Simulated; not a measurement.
## NaGa$_{4}$ (I4/mmm)

These are results of DFT PBE, scalar-relativistic, plane waves, PAW, not measurements.

Settings: cutoff 420 eV, Γ-centred mesh 12×12×12 on the computed 5-atom cell, Gaussian smearing of 0.10 eV; no spin polarisation.

The structure is relaxed at this level of theory with its symmetry kept. Whether it is the stable form of this composition wasn't checked.

```yaml
crystal:
  lattice:
    - [-2.13657, 2.13657, 5.66798]
    - [2.13657, -2.13657, 5.66798]
    - [2.13657, 2.13657, -5.66798]
  atoms:
    - { symbol: Na, position: [0.00000, 0.00000, 0.00000] }
    - { symbol: Ga, position: [0.38929, 0.38929, 0.00000] }
    - { symbol: Ga, position: [0.61071, 0.61071, 0.00000] }
    - { symbol: Ga, position: [0.75000, 0.25000, 0.50000] }
    - { symbol: Ga, position: [0.25000, 0.75000, 0.50000] }
```

```
Space group                                                       : I4/mmm (No. 139)
Volume per atom                                                   : 139.7 bohr³
Formation energy from the elements' standard states (uncorrected) : -0.146 eV/atom
Kohn–Sham band gap                                                : none (metal)
Density of states at the Fermi level                              : 0.97 states/eV per cell
Löwdin character within 0.5 eV of the Fermi level                 : Ga 4p 78 %, Ga 4s 18 %
Bader charges (e)                                                 : Na (1 in the cell) 0.81, Ga (2 in the cell) -0.30, Ga (2 in the cell) -0.10
```

Cost: 3 timed runs behind this took 2.2 s to 2.2 min of wall time each, on one thread (processor not recorded). Among them: PBE single point, 2.2 min. The program was a development build.
